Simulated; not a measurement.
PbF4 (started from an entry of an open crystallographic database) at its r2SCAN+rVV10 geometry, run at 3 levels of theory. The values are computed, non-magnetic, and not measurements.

The PBE+SOC input:
```yaml
crystal:
  lattice:
    - [-2.1380445176, 2.1380445176, 3.8596272511]
    - [2.1380445176, -2.1380445176, 3.8596272511]
    - [2.1380445176, 2.1380445176, -3.8596272511]
  atoms:
    - { symbol: Pb, position: [0.0, 0.0, 0.0] }
    - { symbol: F, position: [0.2554685465, 0.2554685465, 0.0] }
    - { symbol: F, position: [0.7445314535, 0.7445314535, 0.0] }
    - { symbol: F, position: [0.5, 0.0, 0.5] }
    - { symbol: F, position: [0.0, 0.5, 0.5] }
kpoints:
  mp_grid: { grid: [8, 8, 8] }
  band_path:
    path:
      - [0.0, 0.0, 0.0]
      - [0.0, 0.0, 0.5]
      - [0.25, 0.25, 0.25]
      - [0.0, 0.5, 0.0]
      - [0.5, 0.5, -0.5]
      - [0.3267154378, 0.6732845622, -0.3267154378]
      - [-0.3267154378, 0.3267154378, 0.3267154378]
      - [-0.1534308756, 0.1534308756, 0.5]
      - [0.5, 0.5, -0.1534308756]
    npoints: 1
hamiltonian:
  xc: pbe
scf:
  occupations: { method: fixed }
  n_extra_bands: 10
magnetization:
  noncollinear: true
  spin_orbit: true
output:
  forces: true
  stress: true
  eigenvalues: true
  write_density: true
  write_potential: true
  elf: true
  volumetric_format: npy
```

Main results, then, where recorded, the levels near the gap in eV from the Fermi energy (columns number the bands from 0), one row a point of the path (Γ, X, P, N, M, S, S₀, R, G):
```
Crystal: 5 atoms, lattice volume = 70.573 Å³
Symmetry: 16 space group operations + 16 with time reversal
Magnetic group: BNS 139.532 (UNI 1192)
```
```
Basis set: ecut = 420 eV, 1365 PW (Γ)
k-points: 59 of 512
SCF converged after 8 iterations
Free energy (F): -15176.203362 eV
Fermi energy:    2.093197 eV
--- Forces (eV/Å), atoms counted from 1 ---
  atom   1  Pb      0.00000      0.00000      0.00000
  atom   2  F       0.00000      0.00000      0.31909
  atom   3  F       0.00000      0.00000    -0.31909
  atom   4  F       0.00000      0.00000      0.00000
  atom   5  F       0.00000      0.00000      0.00000
--- Stress (GPa, compression-positive) ---
        6.177614       0.000000       0.000000
        0.000000       6.177614       0.000000
        0.000000       0.000000       6.769999
  P = ⅓ Tr σ = 6.3751 GPa (63.751 kbar)
```
```tsv
band_36	band_37	band_38	band_39	band_40	band_41	band_42	band_43	band_44	band_45	band_46	band_47
-0.678	-0.678	-0.200	-0.200	-0.152	-0.152	2.180	2.180	11.018	11.018	11.556	11.556
-0.178	-0.178	-0.153	-0.153	0.000	0.000	5.638	5.638	7.794	7.794	9.675	9.675
-0.388	-0.388	-0.122	-0.122	-0.110	-0.110	5.645	5.645	7.825	7.825	9.660	9.660
-0.446	-0.446	-0.298	-0.298	-0.263	-0.263	4.286	4.286	8.763	8.763	11.220	11.220
-0.565	-0.565	-0.137	-0.137	-0.078	-0.078	3.018	3.018	10.008	10.008	11.855	11.855
-0.467	-0.467	-0.327	-0.327	-0.061	-0.061	3.911	3.911	9.397	9.397	10.881	10.881
-0.467	-0.467	-0.327	-0.327	-0.061	-0.061	3.911	3.911	9.397	9.397	10.881	10.881
-0.334	-0.334	-0.186	-0.186	-0.024	-0.024	4.734	4.734	8.676	8.676	10.366	10.366
-0.334	-0.334	-0.186	-0.186	-0.024	-0.024	4.734	4.734	8.676	8.676	10.366	10.366
```

With PBE+SOC the valence top lies at X and the conduction bottom at Γ, 2.18 eV higher; the smallest vertical gap, at Γ, is 2.33 eV.

HSE06. Against the first input these blocks differ (the band path and keys that only write files left aside):
```yaml
kpoints:
  mp_grid: { grid: [6, 6, 6] }
hamiltonian:
  xc: hse06
scf:
  occupations: { method: fixed }
  n_extra_bands: 5
```
(magnetization left out)

```
Basis set: ecut = 420 eV, 1365 PW (Γ)
k-points: 30 of 216
Exchange kernel: α = 0.2500, screened, ω = 0.2079 Å⁻¹, Wigner–Seitz truncation, v(0) = 1046.8906 eV·Å³, q-mesh 6×6×6
hybrid outer 1: dexx = +2.287e-2 eV, tail = 4.05e-5 eV
hybrid outer 2: dexx = +8.226e-7 eV, tail = 2.23e-8 eV, Δε = 3.71e-3 eV, ΔF = 2.62e-2 eV/Å
hybrid outer 3: dexx = +5.288e-10 eV, tail = 6.49e-10 eV, Δε = 9.52e-5 eV, ΔF = 9.14e-5 eV/Å
hybrid SCF converged: 3 outer / 14 inner (+4 warm-up)
Free energy (F): -15140.427889 eV
Fermi energy:    0.611866 eV
--- Forces (eV/Å), atoms counted from 1 ---
  atom   1  Pb      0.00000      0.00000      0.00000
  atom   2  F       0.00000      0.00000    -0.43088
  atom   3  F       0.00000      0.00000      0.43088
  atom   4  F       0.00000      0.00000      0.00000
  atom   5  F       0.00000      0.00000      0.00000
--- Stress (GPa, compression-positive) ---
        1.195126       0.000000       0.000000
        0.000000       1.195126       0.000000
        0.000000       0.000000      -0.629017
  P = ⅓ Tr σ = 0.5871 GPa (5.871 kbar)
```
```tsv
band_18	band_19	band_20	band_21	band_22	band_23
-0.804	-0.430	-0.430	3.837	13.581	14.588
-0.445	-0.281	0.000	7.744	10.832	11.298
-0.393	-0.393	-0.162	7.759	11.075	11.075
-0.603	-0.564	-0.287	6.203	11.259	13.874
-0.881	-0.383	-0.383	4.773	12.353	14.959
-0.611	-0.539	-0.341	5.809	12.112	12.928
-0.611	-0.539	-0.341	5.809	12.112	12.928
-0.471	-0.303	-0.272	6.768	11.818	12.033
-0.471	-0.303	-0.272	6.768	11.818	12.033
```

The HSE06 gap is indirect, 3.84 eV (X to Γ), below the direct gap of 4.27 eV at Γ. The mean pressure at these positions is +0.6 GPa, compression counted positive. (The program warns that its thresholds are loose for a hybrid's stress.)

Question: In the first input these blocks are replaced (the band path and keys that only write files left aside):
```yaml
kpoints:
  mp_grid: { grid: [6, 6, 6] }
hamiltonian:
  xc: pbe0
scf:
  occupations: { method: fixed }
  n_extra_bands: 5
```
(magnetization left out)
What comes out?

Answer:
```
Basis set: ecut = 420 eV, 1365 PW (Γ)
k-points: 30 of 216
Exchange kernel: α = 0.2500, full range, Wigner–Seitz truncation, v(0) = 21283.1328 eV·Å³, q-mesh 6×6×6
hybrid outer 1: dexx = +3.179e-2 eV, tail = 5.09e-5 eV
hybrid outer 2: dexx = +1.082e-6 eV, tail = 2.17e-8 eV, Δε = 4.89e-3 eV, ΔF = 2.47e-2 eV/Å
hybrid outer 3: dexx = +6.547e-10 eV, tail = 1.05e-9 eV, Δε = 8.19e-5 eV, ΔF = 2.24e-5 eV/Å
hybrid SCF converged: 3 outer / 14 inner (+4 warm-up)
Free energy (F): -15137.839234 eV
Fermi energy:    0.209577 eV
--- Forces (eV/Å), atoms counted from 1 ---
  atom   1  Pb      0.00000      0.00000      0.00000
  atom   2  F       0.00000      0.00000    -0.43434
  atom   3  F       0.00000      0.00000      0.43434
  atom   4  F       0.00000      0.00000      0.00000
  atom   5  F       0.00000      0.00000      0.00000
--- Stress (GPa, compression-positive) ---
        1.100739       0.000000       0.000000
        0.000000       1.100739       0.000000
        0.000000       0.000000      -0.683650
  P = ⅓ Tr σ = 0.5059 GPa (5.059 kbar)
```
```tsv
band_18	band_19	band_20	band_21	band_22	band_23
-0.799	-0.434	-0.434	4.588	14.360	15.369
-0.453	-0.288	0.000	8.545	11.595	12.070
-0.401	-0.401	-0.162	8.560	11.842	11.842
-0.611	-0.573	-0.286	6.991	12.033	14.653
-0.892	-0.391	-0.391	5.545	13.133	15.744
-0.620	-0.540	-0.348	6.592	12.891	13.708
-0.620	-0.540	-0.348	6.592	12.891	13.708
-0.479	-0.310	-0.273	7.556	12.591	12.809
-0.479	-0.310	-0.273	7.556	12.591	12.809
```
With PBE0 the valence top lies at X and the conduction bottom at Γ, 4.59 eV higher; the smallest vertical gap, at Γ, is 5.02 eV. The mean pressure at these positions is +0.5 GPa, compression counted positive. The stress of a hybrid is loosely converged here.

The hybrids run on coarser meshes, which limits their stresses and small splittings of levels.

Totals of different functionals, or with and without spin-orbit coupling, can't be compared.

Only the levels marked +SOC include spin-orbit coupling.

Cost: 6 timed runs behind this (inputs of 5 atoms) took 4 to 76 s of wall time each (median 32 s), on 2 threads of AMD EPYC 7R13 (Zen 3), plus one NVIDIA H100 GPU for 3 of the runs. Of these: PBE band structure, 4 s on 2 threads; PBE0 single point, 44 s on one NVIDIA H100 GPU, with 2 threads; r2SCAN+rVV10 relaxation, 67 s on 2 threads; HSE06 single point, 76 s on one NVIDIA H100 GPU, with 2 threads. This isn't a like-for-like benchmark. The hosts were shared, so the times are rough. The program was a development build.
